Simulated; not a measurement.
Method: DFT PBE, scalar-relativistic, plane waves, PAW. Settings: cutoff 420 eV, Γ-centred meshes spaced at most about 0.3 Å⁻¹, and about 0.25 Å⁻¹ or finer for metals (2π included), Gaussian smearing. Spin is collinear.

Each guess is relaxed in cell and atoms at zero pressure, on a coarse mesh first where it starts far from rest and then on a converged one. The steps can't lower the symmetry of the start, but it can rise. Energies are static (0 K, no zero-point motion).

Two unrelaxed guesses for FeB4:

Guess 1. (collinear spin from parallel moments)

```
Fe B
1.0
     3.46767    0.00000    0.00000
    -1.73383    3.00309    0.00000
     0.00000    0.00000    4.77085
Fe B
1 4
Direct
  0.00000 0.00000 0.50000
  0.50000 0.00000 0.50000
  0.00000 0.50000 0.50000
  0.50000 0.50000 0.50000
  0.00000 0.00000 0.00000
```

Guess 2. (collinear spin from parallel moments)

```
Fe B
1.0
     3.23729    0.00000    0.00000
    -1.61864    2.80357    0.00000
     0.00000    0.00000    4.44401
Fe B
1 4
Direct
  0.00000 0.00000 0.50000
  0.82003 0.17997 0.00000
  0.82003 0.64005 0.00000
  0.35995 0.17997 0.00000
  0.33333 0.66667 0.00000
```

Question: Do they relax into the same structure? If not, which is lower?

Answer: No. Guess 1 ends lower, by 145 meV/atom. Guess 1: P6/mmm at 9.9 Å³/atom → P6/mmm at 9.9 Å³/atom; Guess 2: P-6m2 at 8.1 Å³/atom → P-6m2 at 8.1 Å³/atom. Counting B atoms around Fe (those within 1.25 times the shortest such distance or 1.15 times the sum of covalent radii, 1.27 where that leaves under three), the end of guess 1 has Fe 8 and the end of guess 2 has Fe 6. The end of guess 1 and the end of guess 2 both hold B–B nets. End of guess 1. Conventional cell: a = 3.875 Å, c = 3.806 Å. B on a site of symmetry mmm has 4 B at 1.94 Å and 2 Fe at 1.94 Å; around B on a site of symmetry 6/mmm lie 2 Fe at 1.90 Å; Fe has 8 B at 1.90–1.94 Å. End of guess 2. Conventional cell: a = 3.604 Å, c = 3.593 Å. B on a site of symmetry mm2 is surrounded by 6 B at 1.77–1.84 Å and 2 Fe at 2.09 Å; B on a site of symmetry -6m2 is surrounded by 6 B at 1.80 Å; Fe is surrounded by 6 B at 2.09 Å.

Ends held by symmetry can be saddle points. Neither end is the lowest form computed: that has space group Pnnm (No. 58), is reached from a cell as deposited in COD and lies 0.70 eV/atom below the better end. Even the lowest of the cells shown lies +0.52 eV/atom against the elements. The magnetic state reached may not be the lowest. Some candidate types were left out of the draw beforehand, so a known form may be missing.
